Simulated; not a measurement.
TiSb (P6_3/mmc) under several functionals

Plane-wave DFT with scalar-relativistic PAW potentials. The same structure was relaxed (cell and atoms, symmetry kept) in separate runs at each level. No spin polarisation.

| level | cutoff (eV) | k mesh | V (Å³/atom) | a (Å) | c (Å) | B0 (GPa) |
| --- | --- | --- | --- | --- | --- | --- |
| PBEsol | 420 | 12×12×8 | 21.303 | 3.987 | 6.191 | 98 |
| r2SCAN | 500 | 12×12×8 | 22.022 | 4.054 | 6.190 | 96 |
| PBE | 420 | 12×12×8 | 22.197 | 4.055 | 6.236 | – |

Problem. Where does PBE+D3(BJ) (420 eV, k mesh 12×12×8) fall?

Solution. V (Å³/atom) 21.196, a (Å) 3.978, c (Å) 6.187. Its volume is the smallest of the set. The usual order of volumes, PBEsol < PBE, holds here (21.303, 22.197 Å³/atom). As a rule PBEsol, built on the gradient expansion of slowly varying densities, lies between LDA and PBE; PBE's stronger gradient term for exchange weakens bonds. Adding D3 to PBE changes the volume by -4.5 %; the term is attractive, so it pulls cells in. In metals the pairwise form ignores screening by the conduction electrons, so it can pull in too far. r2SCAN lies 0.8 % under PBE in volume. B0 goes from 98.4 to 95.6 GPa as the volume grows by 3.4 %; on one curve with B' = 4.2 the volume alone, B ∝ V^(−B'), would give 85.7 GPa, and the rest of the difference is the functional's own stiffness.

Run times: 18 of the runs behind this (inputs of 4 atoms) took 39 s to 2.7 min of wall time each (median 70 s), on one thread of various Arm Neoverse and Intel Xeon processors. Of these: PBEsol fixed-volume relaxation (7 runs), 39 to 59 s each; PBE+D3(BJ) cell relaxation, 44 s; PBEsol cell relaxation, 86 s; r2SCAN cell relaxation, 2.7 min. This isn't a like-for-like benchmark. The hosts were shared, and the program was a development build.
